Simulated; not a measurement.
## InAgTe2: equation of state with PBE

The system is InAgTe2.

```xyz
4
Lattice="2.1486 1.2405 6.9555 -2.1486 1.2405 6.9555 0.0000 -2.4810 6.9555" Properties=species:S:1:pos:R:3 pbc="T T T"
Te    0.0000    0.0000   15.6039
Te    0.0000    0.0000    5.2625
In    0.0000    0.0000   10.4332
Ag    0.0000    0.0000    0.0000
```

The cell comes from a database or a generator and needn't be the stable form of this composition.

```yaml
Program: an electronic-structure code
Task: equation of state
Functional: PBE
Potentials_or_basis: built-in PAW
Cutoff: 420 eV
Density_cutoff: 1680 eV
k_mesh: 7 × 7 × 7
Occupations: fermi-dirac, width 0.05 eV
Spin: no spin polarisation
```

The equilibrium volume is 27.76 Å³/atom, the bulk modulus at fixed shape and positions is 50 GPa and the pressure derivative of the bulk modulus is 5.0.

Energy against volume, from the lowest point:
| volume (Å³/atom) | energy (meV/atom) |
| --- | --- |
| 26.139 | 16.56 |
| 26.695 | 6.82 |
| 27.251 | 1.48 |
| 27.807 | 0.00 |
| 28.363 | 1.94 |
| 28.919 | 6.95 |
| 29.476 | 14.64 |

All runs of the series together: 37 s on 2 threads of Arm Neoverse V1, with other jobs on the host.

Caveat: the cell was scaled at fixed shape and fractional positions, which overstates the stiffness of a crystal with free parameters, most of all of layers and chains. Spin-orbit coupling is left out, which matters for the levels of Te.
